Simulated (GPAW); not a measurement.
The system is MnAu.

```
CELL_PARAMETERS angstrom
6.41552 0.00000 0.00000
0.00000 3.20776 0.00000
0.00000 0.00000 3.20776
ATOMIC_POSITIONS crystal
Au 0.00000 0.00000 0.00000
Au 0.50000 0.00000 0.00000
Mn 0.25000 0.50000 0.50000
Mn 0.75000 0.50000 0.50000
```

The cell comes from a database or a generator and needn't be the stable form of this composition.

Alike in all runs: program GPAW 26.7.0; functional LDA; potentials or basis the program's PAW data sets (release 1.2.1) made for this functional; cutoff 600 eV; basis pw; k mesh 4 × 8 × 8; occupations fermi-dirac, width 0.05 eV.

The same cell was started in several ways:

```csv
start,free energy over the lowest (meV/atom),net moment (μB),site or absolute moments (μB),gap
"collinear spin, antiferromagnetic start of up to 4 μB",0.0,0.00,"Au +0.00; Mn +3.71, -3.71",none (metal or under the smearing width)
"collinear spin, ferromagnetic start of up to 5.5 μB",47.1,7.88,Au +0.06; Mn +3.65,none (metal or under the smearing width)
no spin polarisation,674.2,-,-,none (metal or under the smearing width)
"collinear spin, random start of up to 3.61 μB",0.0,0.00,"Au -0.00; Mn +3.71, -3.71",none (metal or under the smearing width)
"collinear spin, antiferromagnetic start of up to 5.5 μB",0.0,0.00,"Au +0.00; Mn +3.71, -3.71",none (metal or under the smearing width)
"collinear spin, ferrimagnetic start of up to 4 μB",0.0,0.00,"Au +0.00; Mn +3.71, -3.71",none (metal or under the smearing width)
"collinear spin, ferromagnetic start of up to 4 μB",47.1,7.88,Au +0.06; Mn +3.65,none (metal or under the smearing width)
```

The spin-polarised runs without a constraint all converged, yet they end up to 47 meV/atom apart: a converged run can sit in a state that isn't the lowest. Allowing spin polarisation gains 674 meV/atom. A still lower state may exist.

Cost: 7 timed runs behind this (LDA single point; inputs of 4 atoms) took 1.7 to 4.9 min of wall time each (median 3.1 min), on one thread of Arm Neoverse V2. The hosts were shared, so the times are rough.
